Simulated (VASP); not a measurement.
Write the native input for VASP 6.6.1 that does the following.

```yaml
Task: band structure
Functional: BLYP
Potentials_or_basis: VASP PAW PBE potentials, release 64 (Ti_sv, Si)
Cutoff: 520 eV
k_mesh: 7 × 10 × 10
Occupations: fermi-dirac, width 0.05 eV
Spin: no spin polarisation
Further_INCAR_settings: ALGO = Normal; EDIFF = 1e-07; NBANDS = 15
```

The system is TiSi.

```
CELL_PARAMETERS angstrom
3.79895 0.00000 0.00000
0.00000 1.80670 2.13948
0.00000 -1.80670 2.13948
ATOMIC_POSITIONS crystal
Ti 0.00000 0.04484 0.04484
Si 0.50000 0.55666 0.55666
```

The cell comes from a database or a generator and needn't be the stable form of this composition.

These files were run (other wordings do the same):

POSCAR

```
TiSi
1.0
    3.7989490000      0.0000000000      0.0000000000
    0.0000000000      1.8066970000      2.1394810000
    0.0000000000     -1.8066970000      2.1394810000
Ti Si
1 1
Direct
    0.0000000000      0.0448360000      0.0448360000
    0.5000000000      0.5566640000      0.5566640000
```

INCAR.step1

```
SYSTEM = TiSi
PREC = Accurate
ENCUT = 520
EDIFF = 1E-7
ISMEAR = -1
SIGMA = 0.05
LREAL = .FALSE.
LASPH = .TRUE.
NELM = 80
ALGO = Normal
ISIF = 2
LWAVE = .FALSE.
LCHARG = .TRUE.
LMAXMIX = 4
GGA = B5
ALDAX = 1.0
AGGAX = 1.0
AGGAC = 1.0
ALDAC = 0.0
NBANDS = 15
```

KPOINTS.step1

```
Automatic mesh
0
G
  7 10 10
  0 0 0
```

INCAR.step2

```
SYSTEM = TiSi
PREC = Accurate
ENCUT = 520
EDIFF = 1E-7
ISMEAR = 0
SIGMA = 0.05
LREAL = .FALSE.
LASPH = .TRUE.
NELM = 80
ALGO = Normal
ISIF = 2
LWAVE = .FALSE.
LCHARG = .FALSE.
LMAXMIX = 4
GGA = B5
ALDAX = 1.0
AGGAX = 1.0
AGGAC = 1.0
ALDAC = 0.0
NBANDS = 15
ICHARG = 11
```

KPOINTS.step2

```
path GXSRAZGYX1A1TY,ZT
20
line-mode
reciprocal
 0.0000000000  0.0000000000  0.0000000000  G
 0.0000000000  0.4282763720 -0.4282763720  X

 0.0000000000  0.4282763720 -0.4282763720  X
 0.0000000000  0.0000000000 -0.5000000000  S

 0.0000000000  0.0000000000 -0.5000000000  S
-0.5000000000  0.0000000000 -0.5000000000  R

-0.5000000000  0.0000000000 -0.5000000000  R
-0.5000000000  0.4282763720 -0.4282763720  A

-0.5000000000  0.4282763720 -0.4282763720  A
-0.5000000000  0.0000000000  0.0000000000  Z

-0.5000000000  0.0000000000  0.0000000000  Z
 0.0000000000  0.0000000000  0.0000000000  G

 0.0000000000  0.0000000000  0.0000000000  G
 0.0000000000 -0.5000000000 -0.5000000000  Y

 0.0000000000 -0.5000000000 -0.5000000000  Y
 0.0000000000 -0.4282763720 -0.5717236280  X1

 0.0000000000 -0.4282763720 -0.5717236280  X1
-0.5000000000 -0.4282763720 -0.5717236280  A1

-0.5000000000 -0.4282763720 -0.5717236280  A1
-0.5000000000 -0.5000000000 -0.5000000000  T

-0.5000000000 -0.5000000000 -0.5000000000  T
 0.0000000000 -0.5000000000 -0.5000000000  Y

-0.5000000000  0.0000000000  0.0000000000  Z
-0.5000000000 -0.5000000000 -0.5000000000  T
```

Potentials or basis: VASP PAW PBE potentials, release 64 (Ti_sv, Si).

Run with:

```bash
$ cat potpaw_PBE.64/Ti_sv/POTCAR potpaw_PBE.64/Si/POTCAR > POTCAR
$ cp INCAR.step1 INCAR
$ cp KPOINTS.step1 KPOINTS
$ mpirun -np 1 vasp_std > vasp.out
$ cp INCAR.step2 INCAR
$ cp KPOINTS.step2 KPOINTS
$ mpirun -np 1 vasp_std > vasp.out
```

Results of the run:

The band gap along the path is none (metal or under the smearing width).

Caveat: the log is that of the step along the path at fixed density, whose energy, stress, charges and moments have no meaning.

Wall time 73 s on 1 thread of Intel(R) Xeon(R) Platinum 8375C CPU @ 2.90GHz (Ice Lake) (shared host), peak memory 0.22 GiB.
